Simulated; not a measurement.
**From band curvature to drive current**

Plane-wave DFT, PBE, scalar-relativistic PAW potentials, cutoff 420 eV, no spin-orbit coupling; no spin polarisation. Relaxed crystals whose conduction band edge is a single valley at Γ; masses by central differences along the Cartesian axes of the standard setting. A star marks a structure that wasn't matched here to a measured phase, so it may never have been made and needn't be stable; unstarred phases aren't always the most stable ones.

```csv
crystal,gap (eV),gap kind,m_x,m_y,m_z (mₑ)
ZnS (F-43m),2.02,direct,0.168,0.168,0.168
Al₂InN₃ (Cmc2_1)*,2.16,direct,0.249,0.242,0.239
ZnO (P6_3mc),0.74,direct,0.137,0.137,0.138
K₂S (Fm-3m),2.32,indirect,0.361,0.361,0.361
```

Problem. Take a film 7 nm thick, normal along z, current along x, at 300 K. Work out the injection velocity, the density-of-states capacitance and the confinement shift.

Solution. For a non-degenerate gas v_T = √(2k_BT/πm_x) = 5.38×10⁶ cm/s ÷ √(m_x/mₑ); one valley with both spins has C_Q = e²√(m_x m_y)/πħ² = 66.9 μF/cm² × √(m_x m_y)/mₑ; hard walls lift the first subband by ħ²π²/(2m_z t²) = 376 meV nm² ÷ (t² m_z/mₑ).
```tsv
crystal	v_T (10⁷ cm/s)	C_Q (μF/cm²)	shift (meV)
ZnS (F-43m)	1.31	11.2	46
Al₂InN₃ (Cmc2_1)*	1.08	16.4	32
ZnO (P6_3mc)	1.45	9.2	56
K₂S (Fm-3m)	0.90	24.2	21
```

Problem. With a gate oxide of 1 nm equivalent thickness (3.45 μF/cm²), which gives the most current per gate overdrive in the ballistic limit?

Solution. The gate capacitance is the series value C_G = 1/(1/C_ox + 1/C_Q), and the current goes as C_G v_T: ZnO (P6_3mc) 1.00, ZnS (F-43m) 0.95, Al₂InN₃ (Cmc2_1)* 0.84, K₂S (Fm-3m) 0.74 (relative). For an isotropic mass C_G v_T peaks where C_Q = C_ox, at about 0.05 mₑ. This measure doesn't part those within 10 % of the top value: ZnO (P6_3mc), ZnS (F-43m). C_Q is the degenerate value and v_T the non-degenerate one; at high drain bias only forward-going states fill, which halves C_Q, while degeneracy raises the velocity, so values within about 10 % of each other aren't ranked. Scattering and the charge centroid are left out, and so are side valleys, which confinement lifts less and can make the lowest. Compounds of alkali metals are ruled out in practice, since their ions drift in the gate field. Where the shift is under 25 meV (K₂S (Fm-3m)) higher subbands (the second lies three shifts above the first) fill in part at 300 K, so C_Q is larger than given. Semilocal functionals give gaps too small and so, as a rule, masses too light.

Cost: about 6.7 core-minutes for the runs cited, on Arm Neoverse V1, Intel Xeon Platinum 8488C (Sapphire Rapids), Intel Xeon Platinum 8375C (Ice Lake) (shared hosts).